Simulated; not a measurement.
# Al2Cu: relaxing cell and atoms and elastic constants

Aim: for Al2Cu, 2 runs in a chain (relaxing cell and atoms and elastic constants).

Program: an electronic-structure code. Level of theory: DFT LDA, scalar-relativistic, plane waves, PAW. These are calculated values, not measurements.

**The experiment to reproduce.**

From a printed reference work, monograph, for a bulk crystal of Al2Cu: lattice constant a 6.067 Å; lattice constant c 4.877 Å.

How close the calculation comes is told below.

## (1) The starting structure

Symmetry: I4/mcm, No. 140, tetragonal system. Conventional cell: a = 6.067 Å, b = 6.067 Å, c = 4.877 Å, α = 90.00°, β = 90.00°, γ = 90.00°. Al (site symmetry m2m) is surrounded by 4 Cu at 2.59 Å and 3 Al at 2.71 to 2.90 Å. Cu (site symmetry 422) is surrounded by 2 Cu at 2.44 Å and 8 Al at 2.59 Å.

Coordinates:

```cif
data_structure
_symmetry_space_group_name_H-M 'I4/mcm'
_symmetry_Int_Tables_number 140
_cell_length_a 6.0670
_cell_length_b 6.0670
_cell_length_c 4.8770
_cell_angle_alpha 90.000
_cell_angle_beta 90.000
_cell_angle_gamma 90.000
_cell_volume 179.52
loop_
_atom_site_label
_atom_site_type_symbol
_atom_site_symmetry_multiplicity
_atom_site_Wyckoff_symbol
_atom_site_fract_x
_atom_site_fract_y
_atom_site_fract_z
_atom_site_occupancy
Al1 Al 8 h 0.15810 0.65810 0.50000 1
Cu1 Cu 4 a 0.00000 0.00000 0.75000 1
```

The structure rests on an entry of the Crystallography Open Database; cell or positions may have been set otherwise for this series.

## (2) Relaxing cell and atoms: Al2Cu, no spin

Contents of input.yaml:

```yaml
crystal:
  lattice:
    - [-3.0335, 3.0335, 2.4385]
    - [3.0335, -3.0335, 2.4385]
    - [3.0335, 3.0335, -2.4385]
  atoms:
    - { symbol: Al, position: [0.6581, 0.1581, 0.8162] }
    - { symbol: Al, position: [0.1581, 0.3419, 0.5] }
    - { symbol: Al, position: [0.3419, 0.8419, 0.1838] }
    - { symbol: Al, position: [0.8419, 0.6581, 0.5] }
    - { symbol: Cu, position: [0.25, 0.25, 0.0] }
    - { symbol: Cu, position: [0.75, 0.75, 0.0] }
scf:
  occupations: { method: gaussian, width: 0.1 }
output:
  forces: true
  stress: true
  eigenvalues: true
  write_density: true
  write_potential: true
  elf: true
  volumetric_format: npy
kpoints:
  mp_grid: { grid: [14, 14, 14] }
hamiltonian:
  xc: lda
relax:
  f_tol: 0.003
  max_steps: 60
  cell: { stress_tol: 0.02 }
```

Launch:

```sh
$ dft run input.yaml --threads 8 --pin off --max-ram 24576MiB --backend cpu --events-out ev --progress --plain --runs-dir out
```

The program printed:

```text
Warning: RAYON_NUM_THREADS=8 ignored (pool sized by the plan → 8); use --threads N
Engine: dft, x86_64-unknown-linux-gnu
Pseudopotentials: kind: paw
Pseudopotential: Al, paw, valence charge 3, recommended cutoff 420 eV (normal), Al.paw
Pseudopotential: Cu, paw, valence charge 19, recommended cutoff 420 eV (normal), Cu.paw
Functional definition: SPW92
  exchange = slater_x
  correlation = pw_c
Crystal: 6 atoms, lattice volume = 89.758 Å³
Basis set: ecut = 420 eV, 1729 PW (Γ)
Bands: 31, of which v1, the nominal top of the filled ones, is band 25 counted from 1 (24 counted from 0)
Symmetry: 16 space group operations
Space group: I4/mcm (ITA 140), of the structure as read, at distance tolerance 4.5e-5 Å
k-points: 244 of 2744
Non-local potential: Al, projectors of the file, l = 0: 2, l = 1: 2, l = 2: 1
Non-local potential: Cu, projectors of the file, l = 0: 3, l = 1: 2, l = 2: 3, l = 3: 1
PAW form: soft (Blöchl's): semilocal exchange-correlation on the pseudo side does not see the compensation charge
PAW frozen core: Al, regenerated for the run's functional, and the local potential with it (the file was generated under x = pbe(κ = 0.804, μ = 0.2195149727645171), c = pbe(β = 0.06672455060314922))
PAW frozen core: Cu, regenerated for the run's functional, and the local potential with it (the file was generated under x = pbe(κ = 0.804, μ = 0.2195149727645171), c = pbe(β = 0.06672455060314922))
PAW one-centre angular grid: Al, 110 points (default); XC on 64 Gauss nodes
PAW one-centre angular grid: Cu, 590 points (default); XC on 64 Gauss nodes
Initial density: superposition of atomic densities (neutral atoms: chi_scale 0, normalization atom), corrected by the library's trained network
Initial wavefunctions: pseudopotential atomic-orbital guess
Functional: x = slater, c = lda
SCF iter   1: F=—  HF=-15163.979674 eV  |F-HF|=—  |Δ(HF+E_count)|=         —  Δρ=5.38e-3  dr2=2.75e-2  ethr=1.77e-3  ⟨swp⟩=7.9  Hψ=37967  notcnv=0  defer=3
preconditioner: auto → Kerker (q_TF=auto, 2.475 Å⁻¹)  [metal: Δε(μ)=0.002 eV  Ē_g=7.117 eV  σ=0.100 eV  W_gap=0.01  n_scr=16 (ndim 8)  ℏωp=22.9 eV  f_vac=0.000  D(μ)=2.12/eV (n_scr^D=12)]
SCF iter   2: F=—  HF=-15163.972269 eV  |F-HF|=—  |Δ(HF+E_count)|=   7.40e-3  Δρ=3.07e-3  dr2=1.78e-2  ethr=5.49e-5  ⟨swp⟩=2.2  Hψ=12729  notcnv=0  defer=5
SCF iter   3: F=—  HF=-15163.968763 eV  |F-HF|=—  |Δ(HF+E_count)|=   3.51e-3  Δρ=1.74e-3  dr2=3.72e-3  ethr=3.56e-5  ⟨swp⟩=1.3  Hψ=7349  notcnv=0  defer=5
SCF iter   4: F=—  HF=-15163.967516 eV  |F-HF|=—  |Δ(HF+E_count)|=   1.25e-3  Δρ=2.42e-4  dr2=3.98e-5  ethr=7.44e-6  ⟨swp⟩=2.0  Hψ=11314  notcnv=0  defer=5
SCF iter   5: F=—  HF=-15163.967493 eV  |F-HF|=—  |Δ(HF+E_count)|=   2.29e-5  Δρ=1.32e-4  dr2=1.14e-5  ethr=7.97e-8  ⟨swp⟩=2.0  Hψ=13378  notcnv=0  defer=5
SCF iter   6: F=—  HF=-15163.967490 eV  |F-HF|=—  |Δ(HF+E_count)|=   2.68e-6  Δρ=1.87e-5  dr2=2.40e-7  ethr=2.29e-8  ⟨swp⟩=2.0  Hψ=10136  notcnv=0  defer=5
SCF iter   7: F=-15163.967490 eV  HF=-15163.967490 eV  |F-HF|=9.78e-9  |Δ(HF+E_count)|=   5.35e-8  Δρ=4.66e-6  dr2=1.82e-8  ethr=2.00e-10  ⟨swp⟩=11.0  Hψ=49888  notcnv=0
SCF 1 converged in 7 iterations: F = -15163.967490 eV  dr2 = 1.82e-8
relax step   1: F+E_penalty+E_count = -15163.96749006 eV  Δ(F+E_penalty+E_count) = +0.000e0 eV  max|allowed force component| = 8.181e-2 eV/Å  Δτ_max = 0.0000 Å  P = -6.422 GPa  Ω = 89.758 Å³  (7 SCF iters, dr2 threshold 1.00e-7 eV, accepted)
Crystal: 6 atoms, lattice volume = 85.241 Å³
Basis set: ecut = 420 eV, 1653 PW (Γ)
Initial density: handed on by an earlier stage of this run
Initial wavefunctions: those handed on with the density
iter 1 solved again at ethr=5.65e-4 eV; its pass at ethr=3.10e-3 eV (dr2=2.83e-1 eV) is discarded
SCF iter   1: F=—  HF=-15164.126466 eV  |F-HF|=—  |Δ(HF+E_count)|=         —  Δρ=2.05e-2  dr2=2.86e-1  ethr=5.65e-4  ⟨swp⟩=1.0  Hψ=40028  notcnv=0
preconditioner: auto → Kerker (q_TF=auto, 2.496 Å⁻¹)  [metal: Δε(μ)=0.004 eV  Ē_g=7.236 eV  σ=0.100 eV  W_gap=0.02  n_scr=16 (ndim 8)  ℏωp=23.5 eV  f_vac=0.000  D(μ)=1.98/eV (n_scr^D=12)]
SCF iter   2: F=—  HF=-15164.088522 eV  |F-HF|=—  |Δ(HF+E_count)|=   3.79e-2  Δρ=2.72e-3  dr2=1.04e-2  ethr=5.65e-4  ⟨swp⟩=2.0  Hψ=12078  notcnv=0
SCF iter   3: F=—  HF=-15164.082763 eV  |F-HF|=—  |Δ(HF+E_count)|=   5.76e-3  Δρ=2.78e-3  dr2=9.59e-3  ethr=2.09e-5  ⟨swp⟩=2.0  Hψ=12731  notcnv=0  defer=2
SCF iter   4: F=—  HF=-15164.081213 eV  |F-HF|=—  |Δ(HF+E_count)|=   1.55e-3  Δρ=5.90e-4  dr2=3.83e-4  ethr=1.92e-5  ⟨swp⟩=2.1  Hψ=9757  notcnv=0  defer=4
SCF iter   5: F=—  HF=-15164.081371 eV  |F-HF|=—  |Δ(HF+E_count)|=   1.58e-4  Δρ=1.06e-4  dr2=6.99e-6  ethr=7.65e-7  ⟨swp⟩=2.1  Hψ=11064  notcnv=0  defer=6
SCF iter   6: F=—  HF=-15164.081373 eV  |F-HF|=—  |Δ(HF+E_count)|=   1.87e-6  Δρ=4.57e-5  dr2=1.95e-6  ethr=1.20e-9  ⟨swp⟩=11.7  Hψ=65798  notcnv=0
SCF iter   7: F=-15164.081372 eV  HF=-15164.081372 eV  |F-HF|=3.82e-9  |Δ(HF+E_count)|=   2.77e-7  Δρ=4.55e-6  dr2=1.69e-8  ethr=1.20e-9  ⟨swp⟩=8.8  Hψ=48374  notcnv=0
SCF 2 converged in 7 iterations: F = -15164.081372 eV  dr2 = 1.69e-8
  Residual-converged pass: ⟨swp⟩=1.0  Hψ=8544  notcnv=0  max |occ|·‖R‖ = 7.1e-9 eV (tolerance 1.0e-8 eV)  dr2=1.69e-8  dr2_onsite=1.50e-8  max |Δocc| = 1.9e-10
relax step   2: F+E_penalty+E_count = -15164.08137242 eV  Δ(F+E_penalty+E_count) = -1.139e-1 eV  max|allowed force component| = 8.470e-2 eV/Å  Δτ_max = 0.0022 Å  P = -1.383 GPa  Ω = 85.241 Å³  energy of the carried Pulay correction = +1.826e-3 eV  (7 SCF iters, dr2 threshold 6.00e-7 eV, accepted)
Crystal: 6 atoms, lattice volume = 84.116 Å³
Basis set: ecut = 420 eV, 1587 PW (Γ)
iter 1 solved again at ethr=3.30e-5 eV; its pass at ethr=3.10e-3 eV (dr2=1.65e-2 eV) is discarded
SCF iter   1: F=—  HF=-15164.092500 eV  |F-HF|=—  |Δ(HF+E_count)|=         —  Δρ=5.17e-3  dr2=1.67e-2  ethr=3.30e-5  ⟨swp⟩=1.0  Hψ=34680  notcnv=0
preconditioner: auto → Kerker (q_TF=auto, 2.502 Å⁻¹)  [metal: Δε(μ)=0.011 eV  Ē_g=7.441 eV  σ=0.100 eV  W_gap=0.06  n_scr=16 (ndim 8)  ℏωp=23.6 eV  f_vac=0.000  D(μ)=2.05/eV (n_scr^D=12)]
SCF iter   2: F=—  HF=-15164.089891 eV  |F-HF|=—  |Δ(HF+E_count)|=   2.61e-3  Δρ=8.30e-4  dr2=6.36e-4  ethr=3.30e-5  ⟨swp⟩=2.0  Hψ=9987  notcnv=0
SCF iter   3: F=—  HF=-15164.089474 eV  |F-HF|=—  |Δ(HF+E_count)|=   4.17e-4  Δρ=7.24e-4  dr2=5.16e-4  ethr=1.27e-6  ⟨swp⟩=2.1  Hψ=11395  notcnv=0
SCF iter   4: F=—  HF=-15164.089368 eV  |F-HF|=—  |Δ(HF+E_count)|=   1.05e-4  Δρ=2.03e-4  dr2=2.41e-5  ethr=1.03e-6  ⟨swp⟩=2.0  Hψ=10147  notcnv=0
SCF iter   5: F=—  HF=-15164.089376 eV  |F-HF|=—  |Δ(HF+E_count)|=   7.57e-6  Δρ=2.77e-5  dr2=1.06e-6  ethr=4.82e-8  ⟨swp⟩=2.0  Hψ=11312  notcnv=0
SCF iter   6: F=-15164.089376 eV  HF=-15164.089376 eV  |F-HF|=4.13e-8  |Δ(HF+E_count)|=   1.04e-7  Δρ=5.24e-6  dr2=4.08e-8  ethr=1.20e-9  ⟨swp⟩=8.9  Hψ=49242  notcnv=0
SCF 3 converged in 6 iterations: F = -15164.089376 eV  dr2 = 4.08e-8
relax step   3: F+E_penalty+E_count = -15164.08937580 eV  Δ(F+E_penalty+E_count) = -8.003e-3 eV  max|allowed force component| = 6.956e-3 eV/Å  Δτ_max = 0.0116 Å  P = +0.170 GPa  Ω = 84.116 Å³  energy of the carried Pulay correction = +2.295e-3 eV  (6 SCF iters, dr2 threshold 6.00e-7 eV, accepted)
[... 11 lines left out ...]
relax step   4: F+E_penalty+E_count = -15164.08941521 eV  Δ(F+E_penalty+E_count) = -3.941e-5 eV  max|allowed force component| = 3.097e-4 eV/Å  Δτ_max = 0.0013 Å  P = -0.006 GPa  Ω = 84.249 Å³  energy of the carried Pulay correction = +2.239e-3 eV  (6 SCF iters, dr2 threshold 8.31e-8 eV, accepted)
[... 11 lines left out ...]
relax step   5: F+E_penalty+E_count = -15164.08764078 eV  Δ(F+E_penalty+E_count) = +1.774e-3 eV  max|allowed force component| = 2.630e-4 eV/Å  Δτ_max = 0.0000 Å  P = -0.030 GPa  Ω = 84.249 Å³  stress off target by 4.38e-2 GPa  SCF on the basis re-selected at this cell (its energy is not comparable with the rows above)  (7 SCF iters)
[... 12 lines left out ...]
relax step   6: F+E_penalty+E_count = -15164.08765414 eV  Δ(F+E_penalty+E_count) = -1.336e-5 eV  max|allowed force component| = 2.692e-4 eV/Å  Δτ_max = 0.0002 Å  P = +0.000 GPa  Ω = 84.227 Å³  energy of the carried Pulay correction = +9.083e-6 eV  (6 SCF iters, dr2 threshold 4.79e-9 eV, accepted)
iter 1 solved again at ethr=6.27e-7 eV; its pass at ethr=3.10e-3 eV (dr2=3.14e-4 eV) is discarded
SCF iter   1: F=—  HF=-15164.087645 eV  |F-HF|=—  |Δ(HF+E_count)|=         —  Δρ=7.58e-7  dr2=3.58e-10  ethr=6.27e-7  ⟨swp⟩=2.6  Hψ=51318  notcnv=0
eigensolver tolerance schedule: the retry pair's looser diagonalisation over-reported the residual by 875288.33 of it (diagonalisation noise at an unbounded share of the residual, at the tolerance the schedule requests for it); recorded, not acted on — ethr = c·dr2/N_el stays at c = 1.0e-1
preconditioner: auto → Kerker (q_TF=auto, 2.501 Å⁻¹)  [metal: Δε(μ)=0.008 eV  Ē_g=7.470 eV  σ=0.100 eV  W_gap=0.05  n_scr=16 (ndim 8)  ℏωp=23.6 eV  f_vac=0.000  D(μ)=2.07/eV (n_scr^D=12)]
SCF iter   2: F=—  HF=-15164.087645 eV  |F-HF|=—  |Δ(HF+E_count)|=   4.92e-7  Δρ=3.22e-7  dr2=4.78e-11  ethr=1.00e-12  ⟨swp⟩=3.7  Hψ=20989  notcnv=0
SCF iter   3: F=—  HF=-15164.087645 eV  |F-HF|=—  |Δ(HF+E_count)|=  1.46e-11  Δρ=2.15e-7  dr2=1.78e-11  ethr=1.00e-12  ⟨swp⟩=1.0  Hψ=7564  notcnv=0
iter 4 did not close the SCF: its close was put off for the readings that it lacked (scf_convergence_deferred on its scf_iter line)
SCF iter   4: F=-15164.087645 eV  HF=-15164.087645 eV  |F-HF|=3.64e-12  |Δ(HF+E_count)|=  3.64e-12  Δρ=1.10e-7  dr2=7.27e-12  ethr=1.00e-12  ⟨swp⟩=1.0  Hψ=7564  notcnv=0
iter 5 did not close the SCF: its close was put off for the readings that it lacked (scf_convergence_deferred on its scf_iter line)
SCF iter   5: F=-15164.087645 eV  HF=-15164.087645 eV  |F-HF|=1.82e-12  |Δ(HF+E_count)|=  5.46e-12  Δρ=1.91e-8  dr2=4.07e-13  ethr=1.00e-12  ⟨swp⟩=1.0  Hψ=7564  notcnv=0
iter 6 did not close the SCF: its close was put off for the readings that it lacked (scf_convergence_deferred on its scf_iter line)
SCF iter   6: F=-15164.087645 eV  HF=-15164.087645 eV  |F-HF|=7.28e-12  |Δ(HF+E_count)|=  9.09e-12  Δρ=5.36e-9  dr2=4.25e-14  ethr=1.00e-12  ⟨swp⟩=1.0  Hψ=7564  notcnv=0
iter 7 did not close the SCF: its close was put off for the readings that it lacked (scf_convergence_deferred on its scf_iter line)
SCF iter   7: F=-15164.087645 eV  HF=-15164.087645 eV  |F-HF|=5.46e-12  |Δ(HF+E_count)|=  5.46e-12  Δρ=3.42e-9  dr2=1.33e-14  ethr=1.00e-12  ⟨swp⟩=1.0  Hψ=7564  notcnv=0
SCF iter   8: F=-15164.087645 eV  HF=-15164.087645 eV  |F-HF|=0.00e0  |Δ(HF+E_count)|=  1.82e-12  Δρ=1.81e-9  dr2=3.14e-15  ethr=1.00e-12  ⟨swp⟩=2.1  Hψ=21642  notcnv=0
SCF 7 converged in 8 iterations: F = -15164.087645 eV  dr2 = 3.14e-15
relax step   7: F+E_penalty+E_count = -15164.08764512 eV  Δ(F+E_penalty+E_count) = +9.023e-6 eV  max|allowed force component| = 2.695e-4 eV/Å  Δτ_max = 0.0000 Å  P = -0.000 GPa  Ω = 84.227 Å³  stress off target by 2.26e-3 GPa  SCF on the basis re-selected at this cell (its energy is not comparable with the rows above)  (8 SCF iters)
basis re-selected at this cell: Δ(F+E_penalty+E_count) = +9.023e-6 eV, ΔP = -0.000 GPa vs the last step (what re-selecting the basis moved, of the pressure what is left beyond the Pulay correction that the steps carried, after the strain that the cell walked since its last selection, with what the two solves' SCF thresholds leave and, on support functions, any second-order correction that the steps lacked; it is no measure of the basis error at this ecutwfc). This SCF's stress stands 2.26e-3 GPa from its target on what of the cell is left free (relax.cell.stress_tol is 2.00e-2 GPa) and its largest allowed force component is 2.69e-4 eV/Å (relax.f_tol is 3.00e-3 eV/Å): within both
SCF converged after 8 iterations
Free energy (F): -15164.087645 eV
Harris-Foulkes:  -15164.087645 eV  (|F-HF|=0.00e0)
Internal energy: -15164.077289 eV  (E = F + TS)
E sigma→0 (E₀):  -15164.082467 eV
Entropy (-TS):   -0.010356 eV (-1.726 meV/atom)
Fermi energy:    10.923910 eV
--- Per-component energies (eV) ---
  E_band       = -907.221887
  E_kinetic    = 698.010905
  E_local      = -12305.354450  (includes V_loc(G=0)·N_el)
  E_nonlocal   = 820.714372
  E_hartree    = 5568.214337
  E_xc         = -340.552170
  E_vxc        = -354.878584  (∫ρ·V_xc dr)
  E_paw        = -4949.778043  (= ΣΔE_a)
  E_vpaw       = -902.143250  (= ΣTr[D̂ρ^β])
  E_aug_tail   = 0.000448  (compensation charges beyond the density's cutoff)
  E_ewald      = -4656.454874
  E_core_change = 1.122186  (= ΣΔE_core)
  E_smearing   = -0.010356  (= −TS)
  E_closure    = 0.000000  (closes the sum)
  Σ components = -15164.087645   (vs F -15164.087645, Δ=0.00e0)
--- Forces (eV/Å), atoms counted from 1 ---
  atom   1  Al    -0.00026949    -0.00026949     0.00000000
  atom   2  Al     0.00026949    -0.00026949    -0.00000000
  atom   3  Al     0.00026949     0.00026949    -0.00000000
  atom   4  Al    -0.00026949     0.00026949     0.00000000
  atom   5  Cu    -0.00000000     0.00000000     0.00000000
  atom   6  Cu     0.00000000     0.00000000    -0.00000000
  max |Σ_I F_I| component: 6.94e-18 eV/Å
--- Stress (GPa, compression-positive) ---
        0.001070       0.000000       0.000000
        0.000000       0.001070      -0.000000
        0.000000      -0.000000      -0.002258
  P = ⅓ Tr σ = -0.0000 GPa (-0.000 kbar)
--- Band table (eV; the first three rows and the last of 244) ---
  k-point 0: bands = ["-102.1827", "-102.1706", "-60.0053", "-60.0053", "-59.9992", "-59.9938", "-59.9938", "-59.8760", "-0.2529", "5.2798", "5.4545", "5.4593", "5.4593", "6.4436", "6.5950", "6.9069", "7.2395", "7.5294", "7.5294", "7.8418", "7.8418", "8.8756", "9.4150", "9.6207", "9.6207", "10.0779", "10.7237", "11.0078", "12.5275", "12.5275", "12.5938"]
  k-point 1: bands = ["-102.1828", "-102.1706", "-60.0053", "-60.0053", "-59.9992", "-59.9938", "-59.9938", "-59.8760", "-0.2095", "5.2297", "5.4391", "5.4496", "5.4732", "6.4184", "6.6026", "6.8904", "7.1927", "7.4130", "7.5290", "7.5294", "7.9031", "9.1956", "9.3139", "9.4441", "9.6784", "10.1942", "10.8130", "11.2538", "12.6549", "12.6789", "12.6841"]
  k-point 2: bands = ["-102.1828", "-102.1706", "-60.0053", "-60.0053", "-59.9992", "-59.9938", "-59.9938", "-59.8760", "-0.0795", "4.9829", "5.4224", "5.4409", "5.5135", "6.3555", "6.6253", "6.8222", "6.8558", "7.1012", "7.5279", "7.5294", "8.0726", "9.0632", "9.0997", "9.4449", "9.8166", "10.2688", "11.4012", "11.8068", "12.9377", "12.9979", "13.0928"]
  k-point 243: bands = ["-102.1828", "-102.1706", "-60.0054", "-60.0054", "-59.9992", "-59.9938", "-59.9938", "-59.8761", "3.5811", "3.7181", "3.8824", "3.8824", "5.3190", "5.7771", "5.7771", "6.1991", "6.2129", "6.5235", "6.5335", "6.8890", "7.4184", "7.5218", "7.5218", "9.0613", "13.5476", "13.8734", "13.8734", "14.3551", "15.1877", "15.8703", "15.8703"]
--- Relaxed structure (5 steps of the walk, 5 accepted, 2 SCFs on fresh bases) ---
  F+E_penalty+E_count = -15164.08764512 eV   max|allowed force component| = 2.695e-4 eV/Å   (the final SCF, on the basis selected at the relaxed cell)
  cell:  # Å, volume = 84.2274 Å³
    - [-2.969257175441463, 2.969257175441463, 2.388349831475558]
    - [2.969257175441463, -2.969257175441463, 2.388349831475558]
    - [2.969257175441463, 2.969257175441463, -2.388349831475558]
  atoms:
    - { symbol: Al, position: [0.6593763687396471, 0.15937636873964714, 0.8187527374792942] }
    - { symbol: Al, position: [0.15937636873964714, 0.3406236312603527, 0.4999999999999999] }
    - { symbol: Al, position: [0.3406236312603529, 0.8406236312603528, 0.18124726252070558] }
    - { symbol: Al, position: [0.8406236312603526, 0.659376368739647, 0.4999999999999999] }
    - { symbol: Cu, position: [0.25, 0.25, -4.467620621746758e-20] }
    - { symbol: Cu, position: [0.75, 0.75, -4.467620621746746e-20] }
```

Run time: 15 s. Hardware: 8 threads of AMD EPYC 9R45 (Zen 5), shared host; peak memory 0.93 GiB.

Relaxation path:

```csv
step,E - E(step 1) (eV/cell),largest force component (eV/Å),pressure (GPa),volume (Å³)
1,0.0000,0.0818,-6.42,89.76
2,-0.1139,0.0847,-1.38,85.24
3,-0.1219,0.0070,0.17,84.12
4,-0.1219,0.0003,-0.01,84.25
5,-0.1202,0.0003,-0.03,84.25
6,-0.1202,0.0003,0.00,84.23
7,-0.1202,0.0003,0.00,84.23
```

Step 1 is the start. Steps 5, 7 each repeat the geometry before them on a plane-wave basis chosen anew, so the energy can jump there without any move.

Lengths and angles in the start's conventional setting:

|  | before | after | change |
| --- | --- | --- | --- |
| a (Å) | 6.067 | 5.939 | -2.1 % |
| b (Å) | 6.067 | 5.939 | -2.1 % |
| c (Å) | 4.877 | 4.777 | -2.1 % |
| volume (Å³/atom) | 14.96 | 14.04 | -6.2 % |
| shortest distance (Å) | 2.438 | 2.388 | -2.1 % |
| space group (0.01 Å) | I4/mcm | I4/mcm | same |

Forces and stress were held to the start's 16 operations: a distortion of lower symmetry was not tested.

Axes a, b and c in the maps are those of this run's conventional cell (a, b, c = 5.939, 5.939, 4.777 Å).

Density in a lattice plane of the grid's cell (edges 5.94 and 5.94 Å, at 0.000 of the third edge), which holds Al.

Ten even steps from '0' (0.06 e/Å³) to '9' (0.38 e/Å³):
```
887543333345554323456678
776543222234542001356666
566543221123431000245545
455544322223431000134334
443211233223443211233223
431000134334455544322223
431000145545566543221123
542001356666776543222234
554323456678887543333345
665444445679997654444456
554333334578887665432345
543222234567766665310024
432112234566554554100013
432222344555443343100013
432233211234432233211234
443343100013432222344555
554554200013432112234566
766665310024543222234567
887665432345554333334578
997654444456665444445679
```
Columns run along the first of these edges and rows up along the second, over one cell in 24 and 20 even steps from the bottom left corner. Atoms in the plane (fractional): Al at (0.16, 0.66), Al at (0.34, 0.16), Al at (0.84, 0.34), Al at (0.66, 0.84).

ELF in the same plane.

Ten even steps from '0' (0.03) to '9' (0.86):
```
333444444578997312566533
344554333357862000266543
456665322235530120046544
566654332234520010035545
553100134344553100134344
520010035545566654332234
530120146544456665322235
862000266543344554333357
997312566533333444444678
998755555432223455555789
987644444433333566521379
875333345544334566200026
553222356665444564102103
543223345666554553001002
544343100135544343100135
554553001002543223345666
444564002103553222356665
334566200026875333345544
333566521379987544444433
223455555789998755555432
```
Columns run along the first of these edges and rows up along the second, over one cell in 24 and 20 even steps from the bottom left corner. Atoms in the plane (fractional): Al at (0.16, 0.66), Al at (0.34, 0.16), Al at (0.84, 0.34), Al at (0.66, 0.84).

Both are smooth fields of the valence electrons: close to the nuclei they are not physical.

The highest ELF values outside the cores: 0.86 on the Al–Al line, 1.3 Å from Al; 0.64 beside Al, off the lines to its neighbours, 1.0 Å from Al; 0.64 on the Al–Cu line, 1.0 Å from Al.

[end of part 1 of 2]
